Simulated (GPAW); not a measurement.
Ta2C:

```
Ta C
1.0
     3.10590    0.00000    0.00000
    -1.55295    2.68979    0.00000
     0.00000    0.00000    4.94640
Ta C
2 1
Direct
  0.66667 0.33333 0.74799
  0.33333 0.66667 0.25201
  0.00000 0.00000 0.00000
```

Base run:

| Property | Result |
| --- | --- |
| Program | GPAW 26.7.0 |
| Functional | RPBE |
| Potentials or basis | the program's PAW data sets (release 1.2.1) made for this functional |
| Cutoff | 800 eV |
| Basis | pw |
| k mesh | 10 × 10 × 6 |
| Occupations | gaussian, width 0.1 eV |
| Spin | no spin polarisation |

Its results: band gap on the k mesh none (metal or under the smearing width); pressure 8.9 GPa; largest force 0.403 eV/Å.

**Question.** The run is repeated on the same cell with these changes: functional from RPBE to LDA; occupations from gaussian, width 0.1 eV to gaussian, width 0.02 eV. What comes out?

**Answer.** Band gap on the k mesh none (metal or under the smearing width); pressure -8.7 GPa; largest force 0.200 eV/Å.

Wall-clock times with 3 atoms in the input: RPBE single point, 93 s; LDA single point, 96 s. They ran on one thread of Arm Neoverse V1. The times give a sense of scale, and aren't a controlled comparison. The hosts were shared with other jobs.
